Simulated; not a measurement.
# Ir (fcc): from the first guess to the electronic structure

Aim: bring Ir (fcc) to zero pressure, then compute its bands, density of states and charges. Whether the element takes this structure at low temperature is a separate question.

Program: an electronic-structure code. Level of theory: DFT PBEsol, scalar-relativistic, plane waves, PAW. These are calculated values, not measurements.

**Measured values to compare with.**

Iridium (fcc metal, Fm-3m): electronic spectra and dielectric response

Iridium is a face-centred cubic metal held together largely by a broad, partly filled 5d band that crosses the Fermi level, so its low-energy optical response joins free-carrier and interband parts. Reflectivity of a sputtered polycrystalline film on oxidised silicon at room temperature, analysed by Kramers–Kronig transformation and Drude–Lorentz fitting, gives a bound-charge dielectric constant at zero frequency of 48 ± 10 [3]. This excludes the Drude term and corresponds to the interband part of a calculated response. Because the crystal is cubic, the film gives the same optical information as a single crystal [3]. The interband absorption peaks include those at 1.0, 1.9, 3.1 and 4.2 eV; they are assigned to transitions from occupied to empty 5d bands with the help of a calculated density of states [3].

Valence-band photoemission on iridium powder places the d-band centre at −3.99 eV relative to the Fermi level [4]. The spectrum samples occupied states only, so a centre taken over the whole d band would lie higher.

The empty 5d states appear at the L₃ edge. The fitted white-line maximum of a powder at room temperature is at 11218.1 ± 0.1 eV [1], while the first derivative for a metal foil gives a threshold of 11215.8 eV [2]. The two mark different points of the edge and need not coincide.

For the metallic component of the 4f₇/₂ and 4f₅/₂ core levels, photoemission gives about 61.0 and 64.0 eV in an anodised Ir(Ni) film on glassy carbon [5], and 60.8 and 63.8 eV in a partly oxidised film grown by atomic layer deposition on NiO/Ni/ZrO₂/n-Si [6]. The spin-orbit splitting is 3.0 eV in both.

Sources

[1] "Spin-Orbit Coupling in Iridium-Based 5d Compounds Probed by X-ray Absorption Spectroscopy" (2012, arXiv:1205.6540)
[2] "Iridium Single Atoms to Nanoparticles: Nurturing the Local Synergy with Cobalt‐Oxide Supported Palladium Nanoparticles for Oxygen Reduction Reaction" (2024, doi:10.1002/advs.202404076)
[3] "Dielectric constants of Ir, Ru, Pt, and IrO2: Contributions from bound charges" (2006, arXiv:cond-mat/0607027)
[4] "Sub-10-nm-sized Au@AuxIr1−x metal-core/alloy-shell nanoparticles as highly durable catalysts for acidic water splitting" (2024, doi:10.1093/nsr/nwae056)
[5] "Oxygen Evolution Reaction at IrO2/Ir(Ni) Film Electrodes Prepared by Galvanic Replacement and Anodization: Effect of Precursor Ni Film Thickness" (2019, doi:10.3390/molecules24112095)
[6] "Atomically dispersed iridium catalysts on silicon photoanode for efficient photoelectrochemical water splitting" (2023, doi:10.1038/s41467-023-36335-0)

Compared below:

“Phase stability and electronic structure of iridium metal at the megabar range”, 2019, pmc:6586894 reports, for a powder of Ir: lattice constant a 3.837 ± 0.001 Å.

The results are compared with them further down.

**1. Starting point**

The structure is cubic, space group Fm-3m (No. 225). The conventional cell has a = 3.840 Å, b = 3.840 Å, c = 3.840 Å, α = 90.00°, β = 90.00°, γ = 90.00°. Ir (site symmetry m-3m) has 12 Ir at 2.72 Å as nearest neighbours.

Structure file:

```xyz
1
Lattice="0.0000 1.9200 1.9200 1.9200 0.0000 1.9200 1.9200 1.9200 0.0000" Properties=species:S:1:pos:R:3 pbc="T T T"
Ir    0.0000    0.0000    0.0000
```

**2. The first run**

input.yaml

```yaml
crystal:
  lattice:
    - [0.0, 1.92, 1.92]
    - [1.92, 0.0, 1.92]
    - [1.92, 1.92, 0.0]
  atoms:
    - { symbol: Ir, position: [0.0, 0.0, 0.0] }
basis:
  ecutwfc: 420
  ecutrho_ratio: 4
kpoints:
  mp_grid: { grid: [18, 18, 18] }
hamiltonian:
  xc: pbesol
scf:
  occupations: { method: gaussian, width: 0.05 }
output:
  forces: true
  stress: true
  eigenvalues: true
```

Log:

```text
Warning: RAYON_NUM_THREADS=4 ignored (pool sized by the plan → 4); use --threads N
Engine: dft, x86_64-unknown-linux-gnu
Pseudopotentials: kind: paw
Pseudopotential: Ir, paw, valence charge 17, recommended cutoff 420 eV (normal), Ir.paw
Functional definition: PBEsol
  exchange = pbesol_x
  correlation = pbesol_c
Crystal: 1 atoms, lattice volume = 14.156 Å³
Basis set: ecut = 420 eV, 283 PW (Γ), exchange–correlation on 40×40×40 points (8 copies of the dense FFT grid, shifted against one another)
Bands: 13, of which v1, the nominal top of the filled ones, is band 9 counted from 1 (8 counted from 0)
Symmetry: 48 space group operations
Space group: Fm-3m (ITA 225), of the structure as read, at distance tolerance 2.4e-5 Å
k-points: 195 of 5832
Non-local potential: Ir, projectors of the file, l = 0: 3, l = 1: 2, l = 2: 2, l = 3: 1
PAW form: soft (Blöchl's): semilocal exchange-correlation on the pseudo side does not see the compensation charge
PAW frozen core: Ir, regenerated for the run's functional, and the local potential with it (the file was generated under x = pbe(κ = 0.804, μ = 0.2195149727645171), c = pbe(β = 0.06672455060314922))
PAW one-centre angular grid: Ir, 590 points (default); XC on 64 Gauss nodes
Initial density: superposition of atomic densities (neutral atoms: chi_scale 0, normalization atom), corrected by the library's trained network
Initial wavefunctions: pseudopotential atomic-orbital guess
Functional: x = pbesol(κ = 0.804, μ = 0.12345679012345678), c = pbesol(β = 0.046)
SCF iter   1: F=—  HF=-11799.035761 eV  |F-HF|=—  |Δ(HF+E_count)|=         —  Δρ=5.53e-3  dr2=1.88e-3  ethr=1.77e-3  ⟨swp⟩=5.1  Hψ=12971  notcnv=0
preconditioner: auto → none  [metal: Δε(μ)=0.018 eV  Ē_g=14.209 eV  σ=0.050 eV  W_gap=0.20  n_scr=0 (ndim 8)  ℏωp=29.6 eV  f_vac=0.000  D(μ)=1.09/eV (n_scr^D=14)]
SCF iter   2: F=—  HF=-11799.035406 eV  |F-HF|=—  |Δ(HF+E_count)|=   3.55e-4  Δρ=2.29e-3  dr2=1.08e-4  ethr=1.11e-5  ⟨swp⟩=2.4  Hψ=5234  notcnv=0
SCF iter   3: F=—  HF=-11799.035527 eV  |F-HF|=—  |Δ(HF+E_count)|=   1.21e-4  Δρ=1.04e-3  dr2=2.17e-5  ethr=6.36e-7  ⟨swp⟩=1.1  Hψ=2535  notcnv=0
SCF iter   4: F=—  HF=-11799.035560 eV  |F-HF|=—  |Δ(HF+E_count)|=   3.33e-5  Δρ=3.87e-5  dr2=7.93e-8  ethr=1.28e-7  ⟨swp⟩=2.1  Hψ=3325  notcnv=0
iter 5 did not close the SCF: its close was put off for the readings that it lacked (scf_convergence_deferred on its scf_iter line)
SCF iter   5: F=-11799.035560 eV  HF=-11799.035560 eV  |F-HF|=3.67e-9  |Δ(HF+E_count)|=   1.17e-8  Δρ=6.38e-6  dr2=5.03e-9  ethr=4.66e-10  ⟨swp⟩=2.2  Hψ=3488  notcnv=0
SCF iter   6: F=-11799.035560 eV  HF=-11799.035560 eV  |F-HF|=4.91e-11  |Δ(HF+E_count)|=   1.66e-9  Δρ=8.49e-7  dr2=7.28e-11  ethr=2.96e-11  ⟨swp⟩=3.3  Hψ=8525  notcnv=0
SCF 1 converged in 6 iterations: F = -11799.035560 eV  dr2 = 7.28e-11
SCF converged after 6 iterations
Free energy (F): -11799.035560 eV
Harris-Foulkes:  -11799.035560 eV  (|F-HF|=4.91e-11)
Internal energy: -11799.034199 eV  (E = F + TS)
E sigma→0 (E₀):  -11799.034880 eV
Entropy (-TS):   -0.001361 eV (-1.361 meV/atom)
Fermi energy:    25.672394 eV
--- Per-component energies (eV) ---
  E_band       = -85.765305
  E_kinetic    = 623.133867
  E_local      = -1066.775161  (includes V_loc(G=0)·N_el)
  E_nonlocal   = 75.777989
  E_hartree    = 408.152215
  E_xc         = -266.540718
  E_vxc        = -299.750922  (∫ρ·V_xc dr)
  E_paw        = -9088.686757  (= ΣΔE_a)
  E_vpaw       = -234.455878  (= ΣTr[D̂ρ^β])
  E_aug_tail   = 0.000053  (compensation charges beyond the density's cutoff)
  E_ewald      = -2484.360971
  E_core_change = 0.265285  (= ΣΔE_core)
  E_smearing   = -0.001361  (= −TS)
  E_closure    = 0.000000  (closes the sum)
  Σ components = -11799.035560   (vs F -11799.035560, Δ=0.00e0)
--- Forces (eV/Å), atoms counted from 1 ---
  atom   1  Ir    -0.00000000     0.00000000    -0.00000000
  max |Σ_I F_I| component: 7.40e-32 eV/Å
--- Stress (GPa, compression-positive) ---
       -2.933260      -0.000000       0.000000
        0.000000      -2.933260       0.000000
        0.000000       0.000000      -2.933260
  P = ⅓ Tr σ = -2.9333 GPa (-29.333 kbar)
--- Band table (eV; the first three rows and the last of 195) ---
  k-point 0: bands = ["-67.2610", "-23.7100", "-23.7100", "-23.7100", "14.4586", "21.7333", "21.7333", "21.7333", "24.4489", "24.4489", "39.2029", "44.7007", "44.7007"]
  k-point 1: bands = ["-67.2590", "-23.7349", "-23.7134", "-23.7134", "14.5971", "21.6581", "21.7932", "21.7932", "24.4089", "24.4089", "39.4436", "44.0494", "44.9314"]
  k-point 2: bands = ["-67.2533", "-23.8060", "-23.7232", "-23.7232", "14.9980", "21.4654", "21.9503", "21.9503", "24.3213", "24.3213", "40.1055", "42.7209", "45.6043"]
  k-point 194: bands = ["-67.1734", "-24.2720", "-24.1934", "-24.0109", "19.2758", "20.2329", "21.2901", "23.9265", "27.1320", "33.7558", "33.9469", "35.2278", "38.8949"]
```

Wall time 0.47 s (4 threads of an x86-64 CPU, shared host); peak memory 0.36 GiB.

Read off: volume 14.156 Å³/atom, pressure -2.93 GPa, no gap.

**3. Volume 13.879 Å³/atom**

input.yaml: that of step 2 with these lines changed.

```diff
@@ -2,5 +2,5 @@
   lattice:
-    - [0.0, 1.92, 1.92]
-    - [1.92, 0.0, 1.92]
-    - [1.92, 1.92, 0.0]
+    - [0.0, 1.9074022808, 1.9074022808]
+    - [1.9074022808, 0.0, 1.9074022808]
+    - [1.9074022808, 1.9074022808, 0.0]
   atoms:
```

Log:

```text
Warning: RAYON_NUM_THREADS=4 ignored (pool sized by the plan → 4); use --threads N
[... 6 set-up lines as earlier in the session ...]
Crystal: 1 atoms, lattice volume = 13.879 Å³
Basis set: ecut = 420 eV, 283 PW (Γ), exchange–correlation on 40×40×40 points (8 copies of the dense FFT grid, shifted against one another)
Bands: 13, of which v1, the nominal top of the filled ones, is band 9 counted from 1 (8 counted from 0)
[... 2 set-up lines as earlier in the session ...]
k-points: 195 of 5832
[... 7 set-up lines as earlier in the session ...]
SCF iter   1: F=—  HF=-11799.034285 eV  |F-HF|=—  |Δ(HF+E_count)|=         —  Δρ=5.49e-3  dr2=1.65e-3  ethr=1.77e-3  ⟨swp⟩=5.2  Hψ=13010  notcnv=0
preconditioner: auto → none  [metal: Δε(μ)=0.022 eV  Ē_g=14.451 eV  σ=0.050 eV  W_gap=0.24  n_scr=0 (ndim 8)  ℏωp=29.9 eV  f_vac=0.000  D(μ)=1.05/eV (n_scr^D=14)]
SCF iter   2: F=—  HF=-11799.033938 eV  |F-HF|=—  |Δ(HF+E_count)|=   3.46e-4  Δρ=2.33e-3  dr2=1.11e-4  ethr=9.70e-6  ⟨swp⟩=2.4  Hψ=5253  notcnv=0
SCF iter   3: F=—  HF=-11799.034056 eV  |F-HF|=—  |Δ(HF+E_count)|=   1.17e-4  Δρ=9.82e-4  dr2=1.93e-5  ethr=6.55e-7  ⟨swp⟩=1.0  Hψ=2436  notcnv=0
SCF iter   4: F=—  HF=-11799.034082 eV  |F-HF|=—  |Δ(HF+E_count)|=   2.60e-5  Δρ=3.86e-5  dr2=6.51e-8  ethr=1.14e-7  ⟨swp⟩=2.0  Hψ=3270  notcnv=0
iter 5 did not close the SCF: its close was put off for the readings that it lacked (scf_convergence_deferred on its scf_iter line)
SCF iter   5: F=-11799.034082 eV  HF=-11799.034082 eV  |F-HF|=2.28e-9  |Δ(HF+E_count)|=   1.72e-8  Δρ=4.89e-6  dr2=3.04e-9  ethr=3.83e-10  ⟨swp⟩=2.5  Hψ=3732  notcnv=0
SCF iter   6: F=-11799.034082 eV  HF=-11799.034082 eV  |F-HF|=5.46e-12  |Δ(HF+E_count)|=   1.02e-9  Δρ=6.33e-7  dr2=3.14e-11  ethr=1.79e-11  ⟨swp⟩=3.2  Hψ=8439  notcnv=0
SCF 1 converged in 6 iterations: F = -11799.034082 eV  dr2 = 3.14e-11
SCF converged after 6 iterations
Free energy (F): -11799.034082 eV
Harris-Foulkes:  -11799.034082 eV  (|F-HF|=5.46e-12)
Internal energy: -11799.032769 eV  (E = F + TS)
E sigma→0 (E₀):  -11799.033426 eV
Entropy (-TS):   -0.001312 eV (-1.312 meV/atom)
Fermi energy:    26.320123 eV
--- Per-component energies (eV) ---
  E_band       = -76.334814
  E_kinetic    = 624.096532
  E_local      = -1044.097856  (includes V_loc(G=0)·N_el)
  E_nonlocal   = 75.851026
  E_hartree    = 401.317723
  E_xc         = -266.913631
  E_vxc        = -300.244307  (∫ρ·V_xc dr)
  E_paw        = -9088.782600  (= ΣΔE_a)
  E_vpaw       = -234.575905  (= ΣTr[D̂ρ^β])
  E_aug_tail   = 0.000051  (compensation charges beyond the density's cutoff)
  E_ewald      = -2500.769299
  E_core_change = 0.265285  (= ΣΔE_core)
  E_smearing   = -0.001312  (= −TS)
  E_closure    = 0.000000  (closes the sum)
  Σ components = -11799.034082   (vs F -11799.034082, Δ=0.00e0)
--- Forces (eV/Å), atoms counted from 1 ---
  atom   1  Ir    -0.00000000     0.00000000     0.00000000
  max |Σ_I F_I| component: 1.73e-31 eV/Å
--- Stress (GPa, compression-positive) ---
        4.797334      -0.000000      -0.000000
        0.000000       4.797334       0.000000
        0.000000       0.000000       4.797334
  P = ⅓ Tr σ = 4.7973 GPa (47.973 kbar)
--- Band table (eV; the first three rows and the last of 195) ---
  k-point 0: bands = ["-66.6734", "-23.1026", "-23.1026", "-23.1026", "14.8931", "22.2599", "22.2599", "22.2599", "25.0611", "25.0611", "39.7874", "45.3964", "45.3964"]
  k-point 1: bands = ["-66.6712", "-23.1293", "-23.1062", "-23.1062", "15.0346", "22.1821", "22.3215", "22.3215", "25.0193", "25.0193", "40.0355", "44.7410", "45.6337"]
  k-point 2: bands = ["-66.6650", "-23.2058", "-23.1166", "-23.1166", "15.4439", "21.9829", "22.4830", "22.4830", "24.9275", "24.9275", "40.7172", "43.4089", "46.3263"]
  k-point 194: bands = ["-66.5771", "-23.7054", "-23.6210", "-23.4251", "19.7299", "20.7227", "21.8117", "24.5123", "27.8349", "34.5813", "34.7328", "36.0133", "39.7618"]
```

Run time: 0.46 s. Hardware: 4 threads of an x86-64 CPU, shared host; peak memory 0.36 GiB.

Read off: volume 13.879 Å³/atom, pressure 4.80 GPa, metallic.

**4. Stepping to 14.047 Å³/atom**

input.yaml: that of step 3 with these lines changed.

```diff
@@ -2,5 +2,5 @@
   lattice:
-    - [0.0, 1.9074022808, 1.9074022808]
-    - [1.9074022808, 0.0, 1.9074022808]
-    - [1.9074022808, 1.9074022808, 0.0]
+    - [0.0, 1.9150774022, 1.9150774022]
+    - [1.9150774022, 0.0, 1.9150774022]
+    - [1.9150774022, 1.9150774022, 0.0]
   atoms:
```

Log:

```text
Warning: RAYON_NUM_THREADS=4 ignored (pool sized by the plan → 4); use --threads N
[... 6 set-up lines as earlier in the session ...]
Crystal: 1 atoms, lattice volume = 14.047 Å³
Basis set: ecut = 420 eV, 283 PW (Γ), exchange–correlation on 40×40×40 points (8 copies of the dense FFT grid, shifted against one another)
Bands: 13, of which v1, the nominal top of the filled ones, is band 9 counted from 1 (8 counted from 0)
[... 2 set-up lines as earlier in the session ...]
k-points: 195 of 5832
[... 7 set-up lines as earlier in the session ...]
SCF iter   1: F=—  HF=-11799.036846 eV  |F-HF|=—  |Δ(HF+E_count)|=         —  Δρ=5.47e-3  dr2=1.74e-3  ethr=1.77e-3  ⟨swp⟩=5.2  Hψ=13065  notcnv=0
preconditioner: auto → none  [metal: Δε(μ)=0.019 eV  Ē_g=14.303 eV  σ=0.050 eV  W_gap=0.22  n_scr=0 (ndim 8)  ℏωp=29.7 eV  f_vac=0.000  D(μ)=1.07/eV (n_scr^D=14)]
SCF iter   2: F=—  HF=-11799.036417 eV  |F-HF|=—  |Δ(HF+E_count)|=   4.29e-4  Δρ=2.29e-3  dr2=1.08e-4  ethr=1.03e-5  ⟨swp⟩=2.4  Hψ=5240  notcnv=0
SCF iter   3: F=—  HF=-11799.036540 eV  |F-HF|=—  |Δ(HF+E_count)|=   1.22e-4  Δρ=9.83e-4  dr2=1.94e-5  ethr=6.38e-7  ⟨swp⟩=1.0  Hψ=2452  notcnv=0
SCF iter   4: F=—  HF=-11799.036564 eV  |F-HF|=—  |Δ(HF+E_count)|=   2.45e-5  Δρ=3.80e-5  dr2=6.39e-8  ethr=1.14e-7  ⟨swp⟩=2.0  Hψ=3273  notcnv=0
iter 5 did not close the SCF: its close was put off for the readings that it lacked (scf_convergence_deferred on its scf_iter line)
SCF iter   5: F=-11799.036564 eV  HF=-11799.036564 eV  |F-HF|=2.18e-9  |Δ(HF+E_count)|=   1.95e-8  Δρ=4.67e-6  dr2=2.87e-9  ethr=3.76e-10  ⟨swp⟩=2.5  Hψ=3805  notcnv=0
SCF iter   6: F=-11799.036564 eV  HF=-11799.036564 eV  |F-HF|=3.64e-12  |Δ(HF+E_count)|=  9.62e-10  Δρ=5.17e-7  dr2=1.24e-11  ethr=1.69e-11  ⟨swp⟩=3.2  Hψ=8423  notcnv=0
SCF 1 converged in 6 iterations: F = -11799.036564 eV  dr2 = 1.24e-11
SCF converged after 6 iterations
Free energy (F): -11799.036564 eV
Harris-Foulkes:  -11799.036564 eV  (|F-HF|=3.64e-12)
Internal energy: -11799.035222 eV  (E = F + TS)
E sigma→0 (E₀):  -11799.035893 eV
Entropy (-TS):   -0.001342 eV (-1.342 meV/atom)
Fermi energy:    25.923533 eV
--- Per-component energies (eV) ---
  E_band       = -82.108189
  E_kinetic    = 623.503451
  E_local      = -1057.934441  (includes V_loc(G=0)·N_el)
  E_nonlocal   = 75.805032
  E_hartree    = 405.480479
  E_xc         = -266.685119
  E_vxc        = -299.942004  (∫ρ·V_xc dr)
  E_paw        = -9088.723080  (= ΣΔE_a)
  E_vpaw       = -234.501342  (= ΣTr[D̂ρ^β])
  E_aug_tail   = 0.000051  (compensation charges beyond the density's cutoff)
  E_ewald      = -2490.746880
  E_core_change = 0.265285  (= ΣΔE_core)
  E_smearing   = -0.001342  (= −TS)
  E_closure    = -0.000000  (closes the sum)
  Σ components = -11799.036564   (vs F -11799.036564, Δ=0.00e0)
--- Forces (eV/Å), atoms counted from 1 ---
  atom   1  Ir    -0.00000000    -0.00000000     0.00000000
  max |Σ_I F_I| component: 1.31e-31 eV/Å
--- Stress (GPa, compression-positive) ---
       -0.009021      -0.000000      -0.000000
       -0.000000      -0.009021       0.000000
       -0.000000       0.000000      -0.009021
  P = ⅓ Tr σ = -0.0090 GPa (-0.090 kbar)
--- Band table (eV; the first three rows and the last of 195) ---
  k-point 0: bands = ["-67.0331", "-23.4746", "-23.4746", "-23.4746", "14.6268", "21.9376", "21.9376", "21.9376", "24.6863", "24.6863", "39.4299", "44.9709", "44.9709"]
  k-point 1: bands = ["-67.0311", "-23.5001", "-23.4781", "-23.4781", "14.7665", "21.8614", "21.9982", "21.9982", "24.6456", "24.6456", "39.6734", "44.3180", "45.2042"]
  k-point 2: bands = ["-67.0252", "-23.5733", "-23.4881", "-23.4881", "15.1706", "21.6662", "22.1570", "22.1570", "24.5564", "24.5564", "40.3430", "42.9882", "45.8847"]
  k-point 194: bands = ["-66.9422", "-24.0522", "-23.9713", "-23.7837", "19.4520", "20.4228", "21.4923", "24.1537", "27.4045", "34.0759", "34.2515", "35.5323", "39.2310"]
```

Wall time 0.42 s (4 threads of an x86-64 CPU, shared host); peak memory 0.36 GiB.

Result: volume 14.047 Å³/atom, pressure -0.01 GPa, a metal on this mesh.

**5. The volume search in one table**

```csv
step,level,mesh,relaxed,volume (Å³/atom),pressure (GPa)
2,PBEsol,18×18×18,nothing,14.156,-2.93
3,PBEsol,18×18×18,nothing,13.879,4.80
4,PBEsol,18×18×18,nothing,14.047,-0.01
```

The cell before and after:

| cell as typed | before | after | change |
| --- | --- | --- | --- |
| a (Å) | 2.715 | 2.708 | -0.3 % |
| b (Å) | 2.715 | 2.708 | -0.3 % |
| c (Å) | 2.715 | 2.708 | -0.3 % |
| volume (Å³/atom) | 14.156 | 14.047 | -0.8 % |
| shortest distance (Å) | 2.715 | 2.708 | -0.3 % |
| space group | Fm-3m | Fm-3m | same |

[end of part 1 of 2]
